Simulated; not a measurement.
C2H6 on a (111) slab of TiC (Fm-3m (No. 225)), 6 planes, outer planes Ti (top) and C (bottom), 1 a cell of 31.9 Å², relaxed and still whole (its atoms last):

```
CELL_PARAMETERS angstrom
6.06863 0.00000 0.00000
-3.03432 5.25559 0.00000
0.00000 0.00000 26.46577
ATOMIC_POSITIONS crystal
C 0.16667 0.33333 0.30228
C 0.16667 0.83333 0.30228
C 0.66667 0.33333 0.30228
C 0.66667 0.83333 0.30228
Ti 0.33333 0.16667 0.34908
Ti 0.33333 0.66667 0.34908
Ti 0.83333 0.16667 0.34908
Ti 0.83333 0.66667 0.34908
C 0.50000 0.50000 0.39589
C 0.50000 0.00000 0.39589
C 0.00000 0.50000 0.39589
C 0.00000 0.00000 0.39589
Ti 0.66695 0.33393 0.44230
Ti 0.66613 0.83299 0.44194
Ti 0.16682 0.33364 0.44203
Ti 0.16689 0.83296 0.44194
C 0.83397 0.66777 0.49188
C 0.83384 0.16621 0.49287
C 0.33348 0.66717 0.49233
C 0.33225 0.16609 0.49282
Ti 0.99972 0.50150 0.53251
Ti 0.99833 0.99655 0.53138
Ti 0.50161 0.50138 0.53243
Ti 0.49988 0.99985 0.53255
C 0.31516 0.61513 0.66322
C 0.31713 0.62804 0.60583
H 0.11957 0.50106 0.67723
H 0.39841 0.80693 0.67936
H 0.42652 0.52881 0.67624
H 0.21490 0.42373 0.58991
H 0.52795 0.74451 0.59262
H 0.21716 0.74010 0.59361
```

Theory: DFT PBE+D3(BJ), scalar-relativistic, plane waves, PAW. Cutoff 420 eV; k points 4×4×1 on the computed 32-atom cell (Γ-centred); Gaussian smearing, width 0.10 eV; no spin polarisation. The cell repeats along c with a dipole correction in the vacuum.

It binds with 0.51 eV a molecule against the clean slab and the free molecule (no zero-point or thermal terms); its shortest contact is H–Ti 2.12 Å. Take first-order desorption with no barrier to adsorption, no reaction on the face and an assumed prefactor of 10^13 s⁻¹.

(1) How long does a molecule stay at 300 K?

(2) Where does its peak lie in a desorption experiment heated at 1 K/s?

(3) Is this physisorption or chemisorption?

Results:

(1) τ = ν⁻¹·exp(E/k_BT) with k_BT = 0.0259 eV: E/k_BT = 19.7, so τ ≈ 4×10^-5 s. At about one hit a site a second (10⁻⁶ mbar) the coverage is near τ × 1 s⁻¹, so a layer needs roughly 3×10^-2 mbar.

(2) The peak obeys E/(k_B·T_p²) = (ν/β)·exp(−E/k_BT_p). Solving gives T_p ≈ 187 K (E/k_BT_p = 31.7). An error of 0.1 eV in E moves it by about 37 K, and larger molecules have larger prefactors, which lowers it.

(3) The tightest contact, C–Ti 2.55 Å, is 1.08 times the sum of covalent radii, and deformation and lateral interaction add up to +0.21 eV. This is chemisorption.

Wall time of the runs, where recorded: PBE+D3(BJ) cell relaxation (2 atoms), 3.3 s; PBE+D3(BJ) relaxation (3 runs, 8 to 32 atoms), 14 s to 17 min each; PBE+D3(BJ) single point (3 runs, 8 to 32 atoms), 12 s to 2.7 min each. They ran on 4 threads of various AMD EPYC and Arm Neoverse processors. Launch command of the longest: `dft run input.yaml --threads 4 --pin off --max-ram 10240MiB --backend cpu --events-out ev --progress --plain --runs-dir out`. This isn't a like-for-like benchmark. The hosts were shared, and the program was a development build.
